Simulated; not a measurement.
All cells below were computed with PBE (plane-wave PAW, no spin polarisation, atoms fixed as given).

Task: Which of them gave these results: gap on the mesh 0.45 eV, pressure 1.3 GPa, largest force 1.39 eV/Å, largest positive Bader charge +0.00 e?
A.
As2Ru (420 eV, 6×6×11 mesh on the cell that ran, as a rule the primitive one, fermi-dirac 0.1 eV)
```
Ru As
1.0
     5.41075    0.00000    0.00000
     0.00000    6.22983    0.00000
     0.00000    0.00000    3.03577
Ru As
2 4
Direct
  0.00000 0.00000 0.00000
  0.50000 0.50000 0.50000
  0.16170 0.37270 0.00000
  0.83830 0.62730 0.00000
  0.66170 0.12730 0.50000
  0.33830 0.87270 0.50000
```
B.
Cs2ThCl6 (420 eV, 4×4×4 mesh on the cell that ran, as a rule the primitive one, fermi-dirac 0.1 eV)
```cif
data_structure
_symmetry_space_group_name_H-M 'P-3m1'
_symmetry_Int_Tables_number 164
_cell_length_a 7.6344
_cell_length_b 7.6344
_cell_length_c 6.0542
_cell_angle_alpha 90.000
_cell_angle_beta 90.000
_cell_angle_gamma 120.000
_cell_volume 305.59
loop_
_atom_site_label
_atom_site_type_symbol
_atom_site_symmetry_multiplicity
_atom_site_Wyckoff_symbol
_atom_site_fract_x
_atom_site_fract_y
_atom_site_fract_z
_atom_site_occupancy
Th1 Th 1 a 0.00000 0.00000 0.00000 1
Cl1 Cl 6 i 0.17800 0.82200 0.25600 1
Cs1 Cs 2 d 0.33333 0.66667 0.75000 1
```
C.
K2OsBr6 (420 eV, 6×6×6 mesh on the cell that ran, as a rule the primitive one, fermi-dirac 0.1 eV)
Space group Fm-3m (No. 225). a = 10.380 Å, b = 10.380 Å, c = 10.380 Å, α = 90.00°, β = 90.00°, γ = 90.00°
| atom | site | symmetry | x | y | z |
| --- | --- | --- | --- | --- | --- |
| K | 8c | -43m | 0.2500 | 0.7500 | 0.7500 |
| Os | 4a | m-3m | 0.0000 | 0.0000 | 0.0000 |
| Br | 24e | 4m.m | 0.2440 | 0.0000 | 0.0000 |

Result: A. The others gave K2OsBr6: no gap, -0.6 GPa; Cs2ThCl6: gap 3.78 eV, -2.0 GPa.

Origins: K2OsBr6, a database entry at a rescaled volume; As2Ru, a known structure type with other elements, at an estimated volume; Cs2ThCl6, a database entry at a rescaled volume. Caveats for one or more cells: many states at the Fermi level without spin polarisation, so a magnetic state may lie lower; no spin-orbit coupling, which can shift this gap by tenths of an eV.

Run times: 3 timed runs behind this (inputs of 6 to 9 atoms) took 97 s to 2 min of wall time each, on one thread (processor not recorded). The program was a development build.
